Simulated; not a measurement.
Crystal: CsAuBr3.

```xyz
10
Lattice="-3.8796 3.8796 5.6540 3.8796 -3.8796 5.6540 3.8796 3.8796 -5.6540" Properties=species:S:1:pos:R:3 pbc="T T T"
Au    0.0000    0.0000    5.6540
Au    0.0000    0.0000    0.0000
Cs    3.8796    0.0000    2.8270
Cs    0.0000    3.8796    2.8270
Br    0.0000    0.0000    3.2544
Br    0.0000    0.0000    8.0535
Br   -2.1571    2.1571    5.6540
Br    2.1571    2.1571    5.6540
Br    2.1571   -2.1571    5.6540
Br    1.7225    1.7225    0.0000
```

Base run:

```yaml
Program: an electronic-structure code
Functional: PBEsol
Potentials_or_basis: built-in PAW
Cutoff: "420 eV (not typed: the program's choice for these potentials)"
k_mesh: 5 × 5 × 5
Occupations: fermi-dirac, width 0.05 eV
Spin: no spin polarisation
```

Its results: band gap on the k mesh 0.95 eV, direct; pressure 0.5 GPa; largest force 0.501 eV/Å.

Problem. The run is repeated on the same cell with these changes: functional from PBEsol to r2SCAN; cutoff from 420 eV (not typed: the program's choice for these potentials) to 500 eV (not typed: the program's choice for these potentials). What comes out?

Solution. Band gap on the k mesh 1.02 eV, direct; pressure 1.6 GPa; largest force 0.562 eV/Å.

Caveats: the k mesh misses the band edges, so the gap on the mesh is wider than the one along the path; spin-orbit coupling is left out, which moves the levels of the heavy elements; the PAW data sets come from PBE, with cores solved anew for the run's functional, which leaves a small shift of forces and pressure.

Wall-clock times with 10 atoms in the input: PBEsol band structure, 47 s; r2SCAN band structure, 48 s. They ran on 4 threads of AMD EPYC 7R43 (Zen 3). Launch command: `dft run input.yaml --threads 4 --pin off --max-ram 11264MiB --backend cpu --events-out ev --progress --plain --runs-dir out`. The times give a sense of scale, and aren't a controlled comparison. The hosts were shared with other jobs. The program was a development build.
